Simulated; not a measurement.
ZnAg (Pm-3m) under several functionals

Plane-wave DFT with scalar-relativistic PAW potentials. The same structure was relaxed (cell and atoms, symmetry kept) in separate runs at each level. No spin polarisation.

| level | cutoff (eV) | k mesh | V (Å³/atom) | a (Å) | B0 (GPa) |
| --- | --- | --- | --- | --- | --- |
| PBEsol | 420 | 14×14×14 | 15.134 | 3.116 | – |
| PBE+D3(BJ) | 420 | 14×14×14 | 15.282 | 3.127 | – |
| r2SCAN | 500 | 14×14×14 | 15.477 | 3.140 | 109 |

Question: Where does PBE (420 eV, k mesh 14×14×14) fall?

Answer: V (Å³/atom) 16.117, a (Å) 3.183. Its volume is the largest of the set. The usual order of volumes, PBEsol < PBE, holds here (15.134, 16.117 Å³/atom). As a rule PBEsol, built on the gradient expansion of slowly varying densities, lies between LDA and PBE; PBE's stronger gradient term for exchange weakens bonds. Adding D3 to PBE changes the volume by -5.2 %; the term is attractive, so it pulls cells in. In metals the pairwise form ignores screening by the conduction electrons and often pulls in too far. r2SCAN lies 4.0 % under PBE in volume.

Run times: 8 of the runs behind this (inputs of 2 atoms) took 7.4 to 36 s of wall time each (median 10 s), on 1 to 2 threads of Arm Neoverse V1 or Intel Xeon Platinum 8375C (Ice Lake), where recorded. Some hosts were shared, so the times are rough. The program was a development build.
